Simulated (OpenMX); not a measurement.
# AgBr (Fm-3m) in OpenMX: notebook, part 2 of 2

OpenMX 3.8.5.

## Step 5: Single point, PBE, 23.64 Å³/atom

Contents of AgBr.dat:

```
System.CurrrentDirectory             ./
System.Name                          AgBr
DATA.PATH                            ./DFT_DATA13
level.of.stdout                      1
level.of.fileout                     0
Species.Number                       2
<Definition.of.Atomic.Species
  Ag  Ag7.0-s3p2d1           Ag_PBE13
  Br  Br7.0-s3p2d1           Br_PBE13
Definition.of.Atomic.Species>

Atoms.Number                         2
Atoms.SpeciesAndCoordinates.Unit     FRAC
<Atoms.SpeciesAndCoordinates
    1  Ag    0.0000000000    0.0000000000    0.0000000000   8.500  8.500
    2  Br    0.5000000000    0.5000000000    0.5000000000   3.500  3.500
Atoms.SpeciesAndCoordinates>

Atoms.UnitVectors.Unit               Ang
<Atoms.UnitVectors
     0.0000000000    2.8701500000    2.8701500000
     2.8701500000    0.0000000000    2.8701500000
     2.8701500000    2.8701500000    0.0000000000
Atoms.UnitVectors>

scf.XcType                           GGA-PBE
scf.SpinPolarization                 off
scf.ElectronicTemperature            580.226
scf.energycutoff                     400.0
scf.maxIter                          100
scf.EigenvalueSolver                 band
scf.Kgrid                            9 9 9
scf.Mixing.Type                      rmm-diisk
scf.Init.Mixing.Weight               0.05
scf.Min.Mixing.Weight                0.001
scf.Max.Mixing.Weight                0.3
scf.Mixing.History                   25
scf.Mixing.StartPulay                8
scf.criterion                        1.0e-8
MD.Type                              nomd
```

Potentials or basis: OpenMX 2013 PBE set, Ag7.0-s3p2d1, Br7.0-s3p2d1, fixed grid of 40 × 40 × 40 points.

The run is started by

```bash
> openmx AgBr.dat -nt 1 > AgBr.std
```

It converged, with:

```
Free energy            : -3487.8641 eV
Band gap on the k mesh : 0.76 eV, indirect (least direct gap 2.62 eV)
Mulliken charges       : Ag +0.29; Br -0.29 e
```

Caveat: Mulliken charges move with the basis; an odd mesh through Γ misses points on the zone boundary, where band edges often lie; the basis of atomic orbitals isn't converged, which shifts pressures, moduli and gaps.

## Step 6: Single point, PBE, 23.17 Å³/atom (volume scaled by 0.98)

Changes to AgBr.dat since step 5:

```diff
@@ -20,5 +20,5 @@
 <Atoms.UnitVectors
-     0.0000000000    2.8701500000    2.8701500000
-     2.8701500000    0.0000000000    2.8701500000
-     2.8701500000    2.8701500000    0.0000000000
+     0.0000000000    2.8508866679    2.8508866679
+     2.8508866679    0.0000000000    2.8508866679
+     2.8508866679    2.8508866679    0.0000000000
 Atoms.UnitVectors>
@@ -28,3 +28,2 @@
 scf.ElectronicTemperature            580.226
-scf.energycutoff                     400.0
 scf.maxIter                          100
@@ -40 +39,3 @@
 MD.Type                              nomd
+scf.Ngrid                            40 40 40
+scf.energycutoff                     400.0
```

Potentials or basis: OpenMX 2013 PBE set, Ag7.0-s3p2d1, Br7.0-s3p2d1, fixed grid of 40 × 40 × 40 points.

The run is started by

```bash
> openmx AgBr.dat -nt 1 > AgBr.std
```

It converged, with:

```
Free energy            : -3487.8419 eV
Band gap on the k mesh : 0.76 eV, indirect (least direct gap 2.70 eV)
Mulliken charges       : Ag +0.29; Br -0.29 e
```

Caveat: Mulliken charges move with the basis; an odd mesh through Γ misses points on the zone boundary, where band edges often lie; the basis of atomic orbitals isn't converged, which shifts pressures, moduli and gaps.

## Step 7: Single point, PBE, 24.12 Å³/atom (volume scaled by 1.02)

Changes to AgBr.dat since step 6:

```diff
@@ -20,5 +20,5 @@
 <Atoms.UnitVectors
-     0.0000000000    2.8508866679    2.8508866679
-     2.8508866679    0.0000000000    2.8508866679
-     2.8508866679    2.8508866679    0.0000000000
+     0.0000000000    2.8891581698    2.8891581698
+     2.8891581698    0.0000000000    2.8891581698
+     2.8891581698    2.8891581698    0.0000000000
 Atoms.UnitVectors>
```

The run is started by

```bash
> openmx AgBr.dat -nt 1 > AgBr.std
```

Results (log left out):

| Property | Result |
| --- | --- |
| Free energy | -3487.8796 eV |
| Band gap on the k mesh | 0.76 eV, indirect (least direct gap 2.55 eV) |
| Mulliken charges | Ag +0.29; Br -0.29 e |

Caveat: Mulliken charges move with the basis; an odd mesh through Γ misses points on the zone boundary, where band edges often lie; the basis of atomic orbitals isn't converged, which shifts pressures, moduli and gaps.

## Step 8: Single point, PBE, 22.70 Å³/atom (volume scaled by 0.96)

Changes to AgBr.dat since step 7:

```diff
@@ -20,5 +20,5 @@
 <Atoms.UnitVectors
-     0.0000000000    2.8891581698    2.8891581698
-     2.8891581698    0.0000000000    2.8891581698
-     2.8891581698    2.8891581698    0.0000000000
+     0.0000000000    2.8313594341    2.8313594341
+     2.8313594341    0.0000000000    2.8313594341
+     2.8313594341    2.8313594341    0.0000000000
 Atoms.UnitVectors>
```

The run is started by

```bash
> openmx AgBr.dat -nt 1 > AgBr.std
```

It converged, with:

```
Free energy            : -3487.8119 eV
Band gap on the k mesh : 0.76 eV, indirect (least direct gap 2.79 eV)
Mulliken charges       : Ag +0.29; Br -0.29 e
```

Caveat: Mulliken charges move with the basis; an odd mesh through Γ misses points on the zone boundary, where band edges often lie; the basis of atomic orbitals isn't converged, which shifts pressures, moduli and gaps.

## Step 9: Single point, PBE, 24.59 Å³/atom (volume scaled by 1.04)

Changes to AgBr.dat since step 8:

```diff
@@ -20,5 +20,5 @@
 <Atoms.UnitVectors
-     0.0000000000    2.8313594341    2.8313594341
-     2.8313594341    0.0000000000    2.8313594341
-     2.8313594341    2.8313594341    0.0000000000
+     0.0000000000    2.9079194629    2.9079194629
+     2.9079194629    0.0000000000    2.9079194629
+     2.9079194629    2.9079194629    0.0000000000
 Atoms.UnitVectors>
```

Potentials or basis: OpenMX 2013 PBE set, Ag7.0-s3p2d1, Br7.0-s3p2d1, fixed grid of 40 × 40 × 40 points.

The run is started by

```bash
> openmx AgBr.dat -nt 1 > AgBr.std
```

Results (log left out):

```yaml
Free_energy: -3487.8898 eV
Band_gap_on_the_k_mesh: 0.76 eV, indirect (least direct gap 2.47 eV)
Mulliken_charges: Ag +0.29; Br -0.29 e
```

Caveat: Mulliken charges move with the basis; an odd mesh through Γ misses points on the zone boundary, where band edges often lie; the basis of atomic orbitals isn't converged, which shifts pressures, moduli and gaps.

## Step 10: Single point, PBE, 22.22 Å³/atom (volume scaled by 0.94)

Changes to AgBr.dat since step 9:

```diff
@@ -20,5 +20,5 @@
 <Atoms.UnitVectors
-     0.0000000000    2.9079194629    2.9079194629
-     2.9079194629    0.0000000000    2.9079194629
-     2.9079194629    2.9079194629    0.0000000000
+     0.0000000000    2.8115590699    2.8115590699
+     2.8115590699    0.0000000000    2.8115590699
+     2.8115590699    2.8115590699    0.0000000000
 Atoms.UnitVectors>
```

The run is started by

```bash
> openmx AgBr.dat -nt 1 > AgBr.std
```

It converged, with:

| Quantity | Value |
| --- | --- |
| Free energy | -3487.7735 eV |
| Band gap on the k mesh | 0.76 eV, indirect (least direct gap 2.87 eV) |
| Mulliken charges | Ag +0.29; Br -0.29 e |

Caveat: Mulliken charges move with the basis; an odd mesh through Γ misses points on the zone boundary, where band edges often lie; the basis of atomic orbitals isn't converged, which shifts pressures, moduli and gaps.

## Step 11: Single point, PBE, 25.06 Å³/atom (volume scaled by 1.06)

Changes to AgBr.dat since step 10:

```diff
@@ -20,5 +20,5 @@
 <Atoms.UnitVectors
-     0.0000000000    2.8115590699    2.8115590699
-     2.8115590699    0.0000000000    2.8115590699
-     2.8115590699    2.8115590699    0.0000000000
+     0.0000000000    2.9264417423    2.9264417423
+     2.9264417423    0.0000000000    2.9264417423
+     2.9264417423    2.9264417423    0.0000000000
 Atoms.UnitVectors>
```

The run is started by

```bash
> openmx AgBr.dat -nt 1 > AgBr.std
```

Results (log left out):

| Quantity | Value |
| --- | --- |
| Free energy | -3487.8941 eV |
| Band gap on the k mesh | 0.76 eV, indirect (least direct gap 2.40 eV) |
| Mulliken charges | Ag +0.30; Br -0.30 e |

Caveat: Mulliken charges move with the basis; an odd mesh through Γ misses points on the zone boundary, where band edges often lie; the basis of atomic orbitals isn't converged, which shifts pressures, moduli and gaps.

## Step 12: Equation of state, PBE

Potentials or basis: OpenMX 2013 PBE set, Ag7.0-s3p2d1, Br7.0-s3p2d1, fixed grid of 40 × 40 × 40 points.

No new run: the results of the series are fitted here.

The run converged. Its results:

| Quantity | Value |
| --- | --- |
| Equilibrium volume | 25.29 Å³/atom (rough: see the caveat) |
| Bulk modulus | 39 GPa (rough) |

Energy against volume, from the lowest point:
| volume (Å³/atom) | energy (meV/atom) |
| --- | --- |
| 22.225 | 60.32 |
| 22.698 | 41.12 |
| 23.171 | 26.08 |
| 23.644 | 15.01 |
| 24.116 | 7.23 |
| 24.589 | 2.14 |
| 25.062 | 0.00 |

Caveat: the minimum lies near or beyond the end of the volumes run; volumes in these bases differ from converged ones by about 1 %, for some elements by several; the basis of atomic orbitals isn't converged, which shifts pressures, moduli and gaps.

## Step 13: Summary

```csv
task,potentials or basis,spin,k mesh,SCF threshold,max SCF cycles,"grid points, held for all volumes",gap on the mesh (eV),pressure (GPa)
band structure,"OpenMX 2013 PBE set, Ag7.0-s3p2d2, Br7.0-s3p2d2, grid cutoff 400 Ry",off,9 × 9 × 9,1e-08 Ha,100,-,0.77,3.1
band structure,"OpenMX 2013 PBE set, Ag7.0-s3p2d2, Br7.0-s3p2d2, grid cutoff 400 Ry","non-collinear, zero start, SOC",7 × 7 × 7,1e-07 Ha,100,-,0.71,-
band structure,"OpenMX 2013 PBE set, Ag7.0-s3p2d1, Br7.0-s3p2d1, grid cutoff 400 Ry",off,9 × 9 × 9,1e-08 Ha,100,-,0.76,3.1
equation of state,"OpenMX 2013 PBE set, Ag7.0-s3p2d1, Br7.0-s3p2d1, fixed grid of 40 × 40 × 40 points",off,9 × 9 × 9,1e-08 Ha,-,40 × 40 × 40,-,-
```

Alike in all rows: level PBE; cell as given; smearing fermi-dirac 0.05 eV.

Caveats: the basis of atomic orbitals isn't converged, which shifts pressures, moduli and gaps; total energies with and without spin-orbit coupling shouldn't be compared in this program (some runs); the minimum lies near or beyond the end of the volumes run (some runs); volumes in these bases differ from converged ones by about 1 %, for some elements by several (some runs).

Total energies depend on the potentials used, so only differences within one code and one set of settings carry meaning.
